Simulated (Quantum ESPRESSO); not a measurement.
MnPt3:

```
Pt Mn
1.0
     3.90000    0.00000    0.00000
     0.00000    3.90000    0.00000
     0.00000    0.00000    3.90000
Pt Mn
3 1
Cartesian
  1.9500 1.9500 0.0000
  1.9500 0.0000 1.9500
  0.0000 1.9500 1.9500
  0.0000 0.0000 0.0000
```

| Quantity | Value |
| --- | --- |
| Program | Quantum ESPRESSO 7.5 |
| Task | relaxation of cell and atoms |
| Functional | PBEsol |
| Potentials or basis | GBRV 1.5 PBEsol |
| Cutoff | 612 eV |
| Density cutoff | 4898 eV |
| k mesh | 3 × 3 × 3 |
| Occupations | fermi-dirac, width 0.05 eV |
| Spin | collinear spin, ferromagnetic start |
| Starting moments | [0.0, 0.0, 0.0, 4.0] μB |

At the start: pressure -6.5 GPa; volume 14.83 Å³/atom.

**Question.** Where does the relaxation end?

**Answer.** Over 4 steps the energy falls by 6.9 meV/atom and the volume is 14.44 Å³/atom (-2.6 %); space group Pm-3m (No. 221, to 0.05 Å); moment 4.39 μB per cell.

Step by step:
| step | energy change (eV) | largest force (eV/Å) | pressure (GPa) | volume (Å³) |
| --- | --- | --- | --- | --- |
| 1 | 0.0000 | 0.0000 | -6.49 | 59.32 |
| 2 | -0.0122 | 0.0000 | -5.01 | 58.94 |
| 3 | -0.0274 | 0.0000 | 0.25 | 57.70 |
| 4 | -0.0274 | 0.0000 | -0.01 | 57.76 |

Final structure:
```
Pt Mn
1.0
     3.86546    0.00000    0.00000
     0.00000    3.86546    0.00000
     0.00000    0.00000    3.86546
Pt Mn
3 1
Direct
  0.50000 0.50000 0.00000
  0.50000 0.00000 0.50000
  0.00000 0.50000 0.50000
  0.00000 0.00000 0.00000
```

Caveat: the k mesh is coarse (spacing up to 0.54 Å⁻¹), so the values aren't converged.

The PBEsol cell relaxation behind this (4 atoms in its input) took 61 s of wall time on 2 MPI ranks of Arm Neoverse V2. The host was shared with other jobs, which can slow a run.
